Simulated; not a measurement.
# Na2Zn2O3: gradients and densities at the nuclei, part 2 of 2

Aim: the electric field gradients, contact densities and, where there is spin, contact fields at the nuclei of Na2Zn2O3, and how far they depend on positions and on the level of theory. The cell is a computed entry of the Materials Project. Planned: a single point, then r2SCAN.

DFT, PBE, plane-wave PAW, default files, scalar-relativistic, as far as a step names no other. Earlier steps stand in the parts before.

### 3 Functional r2SCAN

Contents of input.yaml:

```yaml
crystal:
  lattice:
    - [6.15717705, 0.0, 0.0]
    - [0.0, 6.15717705, 0.0]
    - [0.0, 0.0, 9.34317363]
  atoms:
    - { symbol: Na, position: [0.74672633, 0.5336986, 0.64686789] }
    - { symbol: Na, position: [0.9663014, 0.24672633, 0.39686789] }
    - { symbol: Na, position: [0.4663014, 0.25327367, 0.85313211] }
    - { symbol: Na, position: [0.25327367, 0.4663014, 0.14686789] }
    - { symbol: Na, position: [0.0336986, 0.75327367, 0.89686789] }
    - { symbol: Na, position: [0.75327367, 0.0336986, 0.10313211] }
    - { symbol: Na, position: [0.5336986, 0.74672633, 0.35313211] }
    - { symbol: Na, position: [0.24672633, 0.9663014, 0.60313211] }
    - { symbol: Zn, position: [0.25530501, 0.45691439, 0.61427666] }
    - { symbol: Zn, position: [0.04308561, 0.75530501, 0.36427666] }
    - { symbol: Zn, position: [0.45691439, 0.25530501, 0.38572334] }
    - { symbol: Zn, position: [0.75530501, 0.04308561, 0.63572334] }
    - { symbol: Zn, position: [0.24469499, 0.95691439, 0.13572334] }
    - { symbol: Zn, position: [0.54308561, 0.74469499, 0.88572334] }
    - { symbol: Zn, position: [0.95691439, 0.24469499, 0.86427666] }
    - { symbol: Zn, position: [0.74469499, 0.54308561, 0.11427666] }
    - { symbol: O, position: [0.32071774, 0.67928226, 0.75] }
    - { symbol: O, position: [0.24297482, 0.51340979, 0.40529433] }
    - { symbol: O, position: [0.48659021, 0.75702518, 0.09470567] }
    - { symbol: O, position: [0.75702518, 0.48659021, 0.90529433] }
    - { symbol: O, position: [0.67928226, 0.32071774, 0.25] }
    - { symbol: O, position: [0.98659021, 0.74297482, 0.15529433] }
    - { symbol: O, position: [0.82071774, 0.82071774, 0.5] }
    - { symbol: O, position: [0.51340979, 0.24297482, 0.59470567] }
    - { symbol: O, position: [0.01340979, 0.25702518, 0.65529433] }
    - { symbol: O, position: [0.25702518, 0.01340979, 0.34470567] }
    - { symbol: O, position: [0.74297482, 0.98659021, 0.84470567] }
    - { symbol: O, position: [0.17928226, 0.17928226, 0.0] }
kpoints:
  mp_grid: { grid: [4, 4, 3] }
scf:
  occupations: { method: fermi_dirac, width: 0.02 }
hamiltonian:
  xc: r2scan
  pseudopotentials: { kind: paw }
output:
  forces: true
  stress: true
  populations: true
  efg:
    quadrupole_moments_barn: { Na: 0.104, Zn: 0.122, O: -0.02558 }
    contact_densities: true
```

On the command line:

```console
> dft run input.yaml --threads 1 --pin off --max-ram 2560MiB --backend cpu --events-out ev --progress --plain --runs-dir out
```

The program printed:

```text
Warning: RAYON_NUM_THREADS=1 ignored (pool sized by the plan → 1); use --threads N
Engine: dft, aarch64-unknown-linux-gnu
Pseudopotentials: kind: paw
Pseudopotential: Na, paw, valence charge 9, recommended cutoff 500 eV (meta_gga), Na.paw
Pseudopotential: Zn, paw, valence charge 12, recommended cutoff 500 eV (meta_gga), Zn.paw
Pseudopotential: O, paw, valence charge 6, recommended cutoff 500 eV (meta_gga), O.paw
Functional definition: r2SCAN
  parameter k0 = 0.174
  parameter k1 = 0.065
  parameter a1 = 4.9479
  exchange = r2scan_x(k0 = k0, k1 = k1, a1 = a1)
  correlation = r2scan_c
Crystal: 28 atoms, lattice volume = 354.207 Å³
Basis set: ecut = 500 eV, 9003 PW (Γ), exchange–correlation on 180×180×288 points (64 copies of the dense FFT grid, shifted against one another)
Bands: 148, of which v1, the nominal top of the filled ones, is band 120 counted from 1 (119 counted from 0)
Symmetry: 8 space group operations
Space group: P43212 (ITA 96), of the structure as read, at distance tolerance 7.1e-5 Å
k-points: 12 of 48
Non-local potential: Na, projectors of the file, l = 0: 3, l = 1: 2, l = 2: 1
Non-local potential: Zn, projectors of the file, l = 0: 2, l = 1: 2, l = 2: 3, l = 3: 1
Non-local potential: O, projectors of the file, l = 0: 2, l = 1: 2, l = 2: 1
PAW form: soft (Blöchl's): semilocal exchange-correlation on the pseudo side does not see the compensation charge
PAW frozen core: Na, regenerated for the run's functional (the file was generated under x = pbe(κ = 0.804, μ = 0.2195149727645171), c = pbe(β = 0.06672455060314922))
PAW frozen core: Zn, regenerated for the run's functional (the file was generated under x = pbe(κ = 0.804, μ = 0.2195149727645171), c = pbe(β = 0.06672455060314922))
PAW frozen core: O, regenerated for the run's functional (the file was generated under x = pbe(κ = 0.804, μ = 0.2195149727645171), c = pbe(β = 0.06672455060314922))
PAW one-centre angular grid: Na, 302 points (default); XC on 339 of its mesh's 2595 points in the sphere
PAW one-centre angular grid: Zn, 590 points (default); XC on 261 of its mesh's 2673 points in the sphere
PAW one-centre angular grid: O, 302 points (default); XC on 160 Gauss nodes
Initial density: superposition of atomic densities (neutral atoms: chi_scale 0, normalization atom), corrected by the library's trained network
Initial wavefunctions: pseudopotential atomic-orbital guess
Functional: x = r2scan, c = r2scan; τ floored in thin density (d = 2e-4 eV/Å³)
SCF iter   1: F=—  HF=-45350.198834 eV  |F-HF|=—  |Δ(HF+E_count)|=         —  Δρ=1.67e-2  dr2=5.01e-1  dr2_τ=5.59e-1  ethr=1.77e-3  ⟨swp⟩=6.0  Hψ=6982  notcnv=0  defer=10
preconditioner: auto → Resta (q_TF=auto, 2.557 Å⁻¹)  ε∞=3.9  [insulator: Δε(μ)=1.920 eV  Ē_g=17.293 eV  σ=0.020 eV  W_gap=1.00  n_scr=106 (ndim 8)  ℏωp=29.5 eV  f_vac=0.099  D(μ)=0.00/eV (n_scr^D=0)  ε∞_Penn≈3.9]
SCF iter   2: F=—  HF=-45350.471808 eV  |F-HF|=—  |Δ(HF+E_count)|=   2.73e-1  Δρ=4.26e-3  dr2=5.07e-2  dr2_τ=5.85e-3  ethr=2.09e-4  ⟨swp⟩=2.1  Hψ=3067  notcnv=0  defer=282
SCF iter   3: F=—  HF=-45350.459585 eV  |F-HF|=—  |Δ(HF+E_count)|=   1.22e-2  Δρ=3.88e-3  dr2=2.57e-2  dr2_τ=1.60e-3  ethr=2.11e-5  ⟨swp⟩=2.0  Hψ=2460  notcnv=0  defer=282
SCF iter   4: F=—  HF=-45350.455595 eV  |F-HF|=—  |Δ(HF+E_count)|=   3.99e-3  Δρ=5.69e-4  dr2=9.44e-4  dr2_τ=1.49e-4  ethr=1.07e-5  ⟨swp⟩=2.0  Hψ=2430  notcnv=0  defer=282
SCF iter   5: F=—  HF=-45350.455827 eV  |F-HF|=—  |Δ(HF+E_count)|=   2.32e-4  Δρ=2.47e-4  dr2=1.45e-4  dr2_τ=1.72e-5  ethr=3.93e-7  ⟨swp⟩=2.0  Hψ=2450  notcnv=0  defer=282
SCF iter   6: F=—  HF=-45350.455943 eV  |F-HF|=—  |Δ(HF+E_count)|=   1.16e-4  Δρ=1.79e-4  dr2=1.04e-4  dr2_τ=1.26e-5  ethr=6.02e-8  ⟨swp⟩=2.0  Hψ=2550  notcnv=0  defer=282
SCF iter   7: F=—  HF=-45350.455927 eV  |F-HF|=—  |Δ(HF+E_count)|=   1.66e-5  Δρ=3.03e-5  dr2=2.59e-6  dr2_τ=3.25e-7  ethr=4.33e-8  ⟨swp⟩=2.0  Hψ=2454  notcnv=0  defer=282
SCF iter   8: F=—  HF=-45350.455944 eV  |F-HF|=—  |Δ(HF+E_count)|=   1.79e-5  Δρ=1.21e-5  dr2=4.96e-7  dr2_τ=4.56e-8  ethr=1.08e-9  ⟨swp⟩=2.0  Hψ=2550  notcnv=0  defer=282
SCF iter   9: F=-45350.455945 eV  HF=-45350.455945 eV  |F-HF|=1.74e-8  |Δ(HF+E_count)|=   3.55e-7  Δρ=5.07e-6  dr2=7.77e-8  dr2_τ=5.55e-9  ethr=4.17e-11  ⟨swp⟩=9.8  Hψ=9416  notcnv=0
SCF 1 converged in 9 iterations: F = -45350.455945 eV  dr2 = 7.77e-8
SCF converged after 9 iterations
Free energy (F): -45350.455945 eV
Harris-Foulkes:  -45350.455945 eV  (|F-HF|=1.74e-8)
Internal energy: -45350.455945 eV  (E = F + TS)
E sigma→0 (E₀):  -45350.455945 eV
Fermi energy:    6.281210 eV
--- Per-component energies (eV) ---
  E_band       = -1587.785410
  E_kinetic    = 4129.835254
  E_local      = -27748.045198  (includes V_loc(G=0)·N_el)
  E_nonlocal   = 6480.544902
  E_hartree    = 10869.331859
  E_xc         = -2168.416728
  E_vxc        = -2143.220496  (∫ρ·V_xc dr)
  E_paw        = -18887.269556  (= ΣΔE_a)
  E_vpaw       = -4190.917388  (= ΣTr[D̂ρ^β])
  E_aug_tail   = 0.011563  (compensation charges beyond the density's cutoff)
  E_vtau       = 145.354087  (kinetic-family band-sum trace: ∫τ·v_τ [+ j·A + Jᵃ·Aᵃ] dr)
  E_ewald      = -18024.393661
  E_core_change = -2.054379  (= ΣΔE_core)
  E_smearing   = -0.000000  (= −TS)
  E_closure    = 0.000000  (closes the sum)
  Σ components = -45350.455945   (vs F -45350.455945, Δ=0.00e0)
--- Forces (eV/Å), atoms counted from 1 ---
  atom   1  Na    -0.02231857    -0.02771264    -0.01868484
  atom   2  Na     0.02771264    -0.02231857    -0.01868484
  atom   3  Na     0.02771264     0.02231857     0.01868484
  atom   4  Na     0.02231857     0.02771264    -0.01868484
  atom   5  Na    -0.02771264     0.02231857    -0.01868484
  atom   6  Na     0.02231857    -0.02771264     0.01868484
  atom   7  Na    -0.02771264    -0.02231857     0.01868484
  atom   8  Na    -0.02231857     0.02771264     0.01868484
  atom   9  Zn     0.01685246     0.00272727    -0.02856372
  atom  10  Zn    -0.00272727     0.01685246    -0.02856372
  atom  11  Zn     0.00272727     0.01685246     0.02856372
  atom  12  Zn     0.01685246    -0.00272727     0.02856372
  atom  13  Zn    -0.01685246     0.00272727     0.02856372
  atom  14  Zn    -0.00272727    -0.01685246     0.02856372
  atom  15  Zn     0.00272727    -0.01685246    -0.02856372
  atom  16  Zn    -0.01685246    -0.00272727    -0.02856372
  atom  17  O      0.04845796    -0.04845796     0.00000000
  atom  18  O     -0.00972292    -0.00622643     0.06234675
  atom  19  O      0.00622643     0.00972292    -0.06234675
  atom  20  O      0.00972292     0.00622643     0.06234675
  atom  21  O     -0.04845796     0.04845796     0.00000000
  atom  22  O      0.00622643    -0.00972292     0.06234675
  atom  23  O      0.04845796     0.04845796     0.00000000
  atom  24  O     -0.00622643    -0.00972292    -0.06234675
  atom  25  O     -0.00622643     0.00972292     0.06234675
  atom  26  O      0.00972292    -0.00622643    -0.06234675
  atom  27  O     -0.00972292     0.00622643    -0.06234675
  atom  28  O     -0.04845796    -0.04845796     0.00000000
  max |Σ_I F_I| component: 1.39e-17 eV/Å
--- Stress (GPa, compression-positive) ---
       -0.048582       0.000000       0.000000
        0.000000      -0.048582       0.000000
        0.000000       0.000000      -0.198372
  P = ⅓ Tr σ = -0.0985 GPa (-0.985 kbar)
--- PAW observables at the nuclei: V_zz in 10²¹ V/m², potentials from the cell's mean, atoms counted from 1 ---
  atom   1  Na V_zz =    -1.661242   η = 0.2101   by run symmetry: allowed   C_q = -4.1775 MHz
            electrostatic potential = -980.237910 V   contact ρ = 5893.264730 e/Å³
  atom   2  Na V_zz =    -1.661242   η = 0.2101   by run symmetry: allowed   C_q = -4.1775 MHz
            electrostatic potential = -980.237910 V   contact ρ = 5893.264730 e/Å³
  atom   3  Na V_zz =    -1.661242   η = 0.2101   by run symmetry: allowed   C_q = -4.1775 MHz
            electrostatic potential = -980.237910 V   contact ρ = 5893.264730 e/Å³
  atom   4  Na V_zz =    -1.661242   η = 0.2101   by run symmetry: allowed   C_q = -4.1775 MHz
            electrostatic potential = -980.237910 V   contact ρ = 5893.264730 e/Å³
  atom   5  Na V_zz =    -1.661242   η = 0.2101   by run symmetry: allowed   C_q = -4.1775 MHz
            electrostatic potential = -980.237910 V   contact ρ = 5893.264730 e/Å³
  atom   6  Na V_zz =    -1.661242   η = 0.2101   by run symmetry: allowed   C_q = -4.1775 MHz
            electrostatic potential = -980.237910 V   contact ρ = 5893.264730 e/Å³
  atom   7  Na V_zz =    -1.661242   η = 0.2101   by run symmetry: allowed   C_q = -4.1775 MHz
            electrostatic potential = -980.237910 V   contact ρ = 5893.264730 e/Å³
  atom   8  Na V_zz =    -1.661242   η = 0.2101   by run symmetry: allowed   C_q = -4.1775 MHz
            electrostatic potential = -980.237910 V   contact ρ = 5893.264730 e/Å³
  atom   9  Zn V_zz =    +6.319548   η = 0.7979   by run symmetry: allowed   C_q = +18.6423 MHz
            electrostatic potential = -3943.156662 V   contact ρ = 166438.821581 e/Å³
  atom  10  Zn V_zz =    +6.319548   η = 0.7979   by run symmetry: allowed   C_q = +18.6423 MHz
            electrostatic potential = -3943.156662 V   contact ρ = 166438.821581 e/Å³
  atom  11  Zn V_zz =    +6.319548   η = 0.7979   by run symmetry: allowed   C_q = +18.6423 MHz
            electrostatic potential = -3943.156662 V   contact ρ = 166438.821581 e/Å³
  atom  12  Zn V_zz =    +6.319548   η = 0.7979   by run symmetry: allowed   C_q = +18.6423 MHz
            electrostatic potential = -3943.156662 V   contact ρ = 166438.821581 e/Å³
  atom  13  Zn V_zz =    +6.319548   η = 0.7979   by run symmetry: allowed   C_q = +18.6423 MHz
            electrostatic potential = -3943.156662 V   contact ρ = 166438.821581 e/Å³
  atom  14  Zn V_zz =    +6.319548   η = 0.7979   by run symmetry: allowed   C_q = +18.6423 MHz
            electrostatic potential = -3943.156662 V   contact ρ = 166438.821581 e/Å³
  atom  15  Zn V_zz =    +6.319548   η = 0.7979   by run symmetry: allowed   C_q = +18.6423 MHz
            electrostatic potential = -3943.156662 V   contact ρ = 166438.821581 e/Å³
  atom  16  Zn V_zz =    +6.319548   η = 0.7979   by run symmetry: allowed   C_q = +18.6423 MHz
            electrostatic potential = -3943.156662 V   contact ρ = 166438.821581 e/Å³
  atom  17  O  V_zz =    +7.458693   η = 0.2995   by run symmetry: allowed   C_q = -4.6134 MHz
            electrostatic potential = -622.030874 V   contact ρ = 2151.524263 e/Å³
  atom  18  O  V_zz =    -6.076193   η = 0.6085   by run symmetry: allowed   C_q = +3.7583 MHz
            electrostatic potential = -621.963531 V   contact ρ = 2151.763944 e/Å³
  atom  19  O  V_zz =    -6.076193   η = 0.6085   by run symmetry: allowed   C_q = +3.7583 MHz
            electrostatic potential = -621.963531 V   contact ρ = 2151.763944 e/Å³
  atom  20  O  V_zz =    -6.076193   η = 0.6085   by run symmetry: allowed   C_q = +3.7583 MHz
            electrostatic potential = -621.963531 V   contact ρ = 2151.763944 e/Å³
  atom  21  O  V_zz =    +7.458693   η = 0.2995   by run symmetry: allowed   C_q = -4.6134 MHz
            electrostatic potential = -622.030874 V   contact ρ = 2151.524263 e/Å³
  atom  22  O  V_zz =    -6.076193   η = 0.6085   by run symmetry: allowed   C_q = +3.7583 MHz
            electrostatic potential = -621.963531 V   contact ρ = 2151.763944 e/Å³
  atom  23  O  V_zz =    +7.458693   η = 0.2995   by run symmetry: allowed   C_q = -4.6134 MHz
            electrostatic potential = -622.030874 V   contact ρ = 2151.524263 e/Å³
  atom  24  O  V_zz =    -6.076193   η = 0.6085   by run symmetry: allowed   C_q = +3.7583 MHz
            electrostatic potential = -621.963531 V   contact ρ = 2151.763944 e/Å³
  atom  25  O  V_zz =    -6.076193   η = 0.6085   by run symmetry: allowed   C_q = +3.7583 MHz
            electrostatic potential = -621.963531 V   contact ρ = 2151.763944 e/Å³
  atom  26  O  V_zz =    -6.076193   η = 0.6085   by run symmetry: allowed   C_q = +3.7583 MHz
            electrostatic potential = -621.963531 V   contact ρ = 2151.763944 e/Å³
  atom  27  O  V_zz =    -6.076193   η = 0.6085   by run symmetry: allowed   C_q = +3.7583 MHz
            electrostatic potential = -621.963531 V   contact ρ = 2151.763944 e/Å³
  atom  28  O  V_zz =    +7.458693   η = 0.2995   by run symmetry: allowed   C_q = -4.6134 MHz
            electrostatic potential = -622.030874 V   contact ρ = 2151.524263 e/Å³
--- Band table (eV; the first three rows and the last of 12) ---
  k-point 0: bands = ["-46.8497", "-46.8458", "-46.8458", "-46.8451", "-46.8443", "-46.8439", "-46.8439", "-46.8402", "-17.3736", "-17.3624", "-17.3624", "-17.3592", "-17.3303", "-17.3303", "-17.3242", "-17.3222", "-17.3199", "-17.3172", "-17.3016", "-17.3016", "-17.2949", "-17.2949", "-17.2923", "-17.2828", "-17.2795", "-17.2792", "-17.2500", "-17.2500", "-17.2381", "-17.2381", "-17.1990", "-17.1978", "-12.7781", "-12.4569", "-12.4569", "-12.1706", "-12.1365", "-12.1256", "-12.1078", "-12.1078", "-11.9552", "-11.9552", "-11.9301", "-11.8954", "-0.6273", "-0.6273", "-0.4594", "-0.3687", "-0.2723", "-0.2723", "-0.2583", "-0.1807", "-0.1807", "-0.1709", "-0.1526", "-0.0575", "0.0496", "0.1043", "0.1043", "0.1247", "0.1959", "0.2383", "0.2383", "0.3473", "0.3606", "0.3606", "0.3728", "0.4413", "0.5298", "0.6474", "0.6474", "0.6608", "0.6783", "0.6850", "0.7299", "0.7299", "0.7929", "0.8520", "0.8543", "0.8543", "0.8600", "0.9180", "0.9428", "0.9428", "1.2230", "1.2662", "1.8815", "1.8815", "2.3491", "2.3704", "2.4167", "2.4570", "2.4570", "2.9770", "2.9770", "3.3091", "3.3624", "3.3624", "3.6551", "3.7390", "3.7390", "3.7754", "3.8379", "4.0389", "4.0423", "4.0423", "4.0721", "4.2989", "4.2989", "4.3014", "4.4363", "4.5825", "4.5825", "4.6728", "4.8293", "4.8316", "4.9028", "5.3319", "5.3648", "5.3648", "7.1782", "10.0694", "10.0694", "11.5615", "11.5615", "11.6807", "11.9827", "12.1048", "12.1048", "12.1870", "12.4771", "13.0626", "13.6507", "13.7043", "13.7043", "13.9513", "13.9772", "14.3854", "14.3854", "14.4417", "14.9628", "14.9628", "15.5210", "15.5426", "15.6719", "15.6719", "15.7331", "16.3855"]
[... 3 lines left out ...]
--- Löwdin populations: 28 sites ---
  site symbol       q [e]
     0     Na      8.3015
     1     Na      8.3015
     2     Na      8.3015
     3     Na      8.3015
     4     Na      8.3015
     5     Na      8.3015
     6     Na      8.3015
     7     Na      8.3015
     8     Zn     10.5418
     9     Zn     10.5418
    10     Zn     10.5418
    11     Zn     10.5418
    12     Zn     10.5418
    13     Zn     10.5418
    14     Zn     10.5418
    15     Zn     10.5418
    16      O      7.2675
    17      O      7.2889
    18      O      7.2889
    19      O      7.2889
    20      O      7.2675
    21      O      7.2889
    22      O      7.2675
    23      O      7.2889
    24      O      7.2889
    25      O      7.2889
    26      O      7.2889
    27      O      7.2675
  spilling = 0.007801 (of n_electrons = 240.000000)
```

Run time: 3.3 min. Hardware: 1 thread of Arm Neoverse V1, shared host; peak memory 1.4 GiB.

State: gap on the mesh 1.81 eV, largest force 0.069 eV/Å, pressure -0.1 GPa.

Against step 2 (V_zz in 10²¹ V/m²):

```csv
site,atoms,"V_zz, PBE","V_zz, r2SCAN","η, PBE","η, r2SCAN"
Na,"1, 2, 3, …",-1.59,-1.66,0.21,0.21
Zn,"9, 10, 11, …",6.23,6.32,0.78,0.80
O17,"17, 21, 23, …",7.76,7.46,0.32,0.30
O18,"18, 19, 20, …",-6.30,-6.08,0.62,0.61
```

The sizes of the gradients above 0.15 moved by 4 % in the median, 5 % at the site that moves most (small gradients counted from 0.15; Na, -1.59 to -1.66). The cutoff follows the datasets, from 420 to 500 eV.

### 4 From gradients to spectra (values of step 2)

¹⁷O (I = 5/2, Q = -25.58 mb) at 16.4 T, Larmor frequency 94.7 MHz. Second-order quadrupolar shifts of the central transition; chemical shifts are not computed, so all sites share one zero.

```csv
site,count,C_Q (MHz),η,ν_Q (MHz),δ_QIS (ppm)
O17,4,-4.80,0.32,0.720,-15.9
O18,8,3.90,0.62,0.585,-11.5
```

¹⁷O central transition, under fast magic-angle spinning:

(kHz, intensity): (-3.9, 0), (-3.7, 1), (-3.5, 2), (-3.3, 2), (-3.2, 2), (-3.0, 3), (-2.8, 3), (-2.6, 8), (-2.5, 18), (-2.3, 22), (-2.1, 41), (-1.9, 43), (-1.8, 43), (-1.6, 47), (-1.4, 80), (-1.2, 86), (-1.1, 83), (-0.9, 100), (-0.7, 72), (-0.5, 58), (-0.4, 49), (-0.2, 35), (0.0, 10), (0.2, 0)

### 5 Results

What follows sums up all 2 parts.

| quantity | value |
| --- | --- |
| state (step 2) | gap on the mesh 1.37 eV, largest force 0.094 eV/Å, pressure 4.3 GPa |
| V_zz by site, step 2 (10²¹ V/m²) | Na -1.59, Zn 6.23, O17 7.76, O18 -6.30 |
| largest C_Q in size, step 2 | 18.4 MHz, ⁶⁷Zn at Zn |
| step 3 (functional r2SCAN) against step 2 | 4 % in the median, 5 % at the site that moves most (small gradients counted from 0.15; Na, -1.59 to -1.66) |

What this shows: The largest gradient sits at O17 (2 Zn at 1.91 Å, 2 Na at 2.28 Å; also 2 Na at 2.93 Å). Going from PBE to r2SCAN moves the gradients by up to 5 %. At 16.4 T the ¹⁷O line of the largest coupling listed spans about 3.5 kHz under magic-angle spinning and 9.7 kHz static, from the quadrupolar part alone (no shift anisotropy).

The gaps are Kohn-Sham values of a semilocal functional, not quasiparticle or optical gaps. Such gaps usually fall short of the measured ones.
